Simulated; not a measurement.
Runs of the program on Tl2S. It takes space group P-3m1 (No. 164, trigonal). The conventional cell has a = 4.050 Å, b = 4.050 Å, c = 6.063 Å, α = 90.00°, β = 90.00°, γ = 120.00°. Around Tl (site symmetry 3m) lie 3 S at 2.87 Å. S (site symmetry -3m) has 6 Tl at 2.87 Å as nearest neighbours. The cell comes from a database or a generator and needn't be the stable form of this composition.

```tsv
share of exact exchange	gap on the mesh (eV)	pressure (GPa)	largest force (eV/Å)
0.05	none	(c)	0.16
0.1	none	3.0	0.14
0.2	none	(a)	0.10
0.15	none	2.8	(b)
```

Alike in all rows: task single point; level HSE06 form with a typed share of exact exchange; potentials or basis built-in PAW; no spin polarisation; cell as given; k mesh 4 × 4 × 3; cutoff (eV) 420; smearing fermi-dirac 0.05 eV; the mesh is coarse, so values aren't converged.

Question: Estimate the missing entries.

Answer: (a) 2.6; (b) 0.12; (c) 3.1.

Caveats: all runs use coarse meshes; the PAW data sets come from PBE, with cores solved anew for the run's functional, which leaves a small shift of forces and pressure; the thresholds are loose for stress.

A k mesh can miss the band edges, and the runs leave out spin-orbit coupling on Tl.

A gap of «none» marks a metal or a gap under the smearing width.

Cost: 4 timed runs behind this (inputs of 3 atoms) needed 9.3 to 9.6 s of wall time each, on 2 threads of Intel Xeon 6975P-C (Granite Rapids). Launch command: `dft run input.yaml --threads 2 --pin off --max-ram 5632MiB --backend cpu --events-out ev --progress --plain --runs-dir out`. The hosts were shared, so the times are rough. The program was a development build.
